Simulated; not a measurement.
**Structure optimisation: niobium, bcc**

Method: DFT, RPBE, plane waves (420 eV) with PAW, scalar-relativistic. The PAW files were generated under PBE, with cores re-solved for the functional.

k-point mesh 13×13×13, Fermi-Dirac smearing 0.05 eV, starting moments 1.00 μB. Cell and atoms relax.

Starting structure:

```xyz
1
Lattice="-1.6502 1.6502 1.6502 1.6502 -1.6502 1.6502 1.6502 1.6502 -1.6502" Properties=species:S:1:pos:R:3 pbc="T T T"
Nb    0.0000    0.0000    0.0000
```

Problem. The pressure at the start is 3.9 GPa. By how much does the volume change?

Solution. From 17.98 to 18.40 Å³ per atom, 2.4 %. The final cell has a = 3.326 Å.

Problem. How much energy does the relaxation gain?

Solution. 5.1 meV per atom.

Path of the relaxation (the plane waves are chosen anew near the end, which can shift the energy a little):

| step | E − E(final) (meV/atom) | V (Å³/atom) | P (GPa) | max force (eV/Å) |
| --- | --- | --- | --- | --- |
| 0 | 5.11 | 17.975 | 3.95 | 0.000 |
| 1 | 0.14 | 18.433 | -0.31 | 0.000 |
| 2 | 0.10 | 18.399 | -0.01 | 0.000 |
| 3 | 0.00 | 18.399 | -0.01 | 0.000 |

Problem. Which magnetic state does it end in?

Solution. non-magnetic.

A run of the RPBE relaxation behind this took 4 s (wall time) on 4 threads (processor not recorded). The program was a development build.
